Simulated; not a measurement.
## LDA, PBE, PBEsol and r²SCAN on ScCu

```yaml
crystal:
  lattice:
    - [3.25600, 0.00000, 0.00000]
    - [0.00000, 3.25600, 0.00000]
    - [0.00000, 0.00000, 3.25600]
  atoms:
    - { symbol: Sc, position: [0.50000, 0.50000, 0.50000] }
    - { symbol: Cu, position: [0.00000, 0.00000, 0.00000] }
```

Atoms are numbered in the order listed.

The cell is COD entry 1523972, as deposited and not checked against the literature; nothing was relaxed.

One fixed cell is solved with several functionals by PAW with the default files, scalar-relativistically. A positive pressure means that the functional wants a larger cell.

The PAW files were made with PBE; their cores are remade for each functional.

Numerical set-up: a Γ-centred 11×11×11 k mesh, Fermi–Dirac smearing of 0.05 eV, cutoff 420 eV, no spin polarisation.

Cutoffs: PBE 420 eV, LDA 420 eV, PBEsol 420 eV, r²SCAN 500 eV.

(1) One of the runs gave P (GPa) = -3.93, lowest level at Γ above −25 eV, from the valence-band top or, without a gap, the Fermi level (eV) = -7.10. Which setting was it?
A. r²SCAN
B. LDA
C. PBE
D. PBEsol

Results:

(1) D. The full set:
```csv
setting,P (GPa),"lowest level at Γ above −25 eV, from the valence-band top or, without a gap, the Fermi level (eV)"
PBE,0.18,-7.09
LDA,-7.61,-7.07
PBEsol,-3.93,-7.10
r²SCAN,-1.74,-7.52
```

Cost: 4 timed runs behind this (inputs of 2 atoms) took 3.6 to 13 s of wall time each, on one thread of Arm Neoverse V2 (where recorded). Some hosts were shared, so the times are rough. The program was a development build.
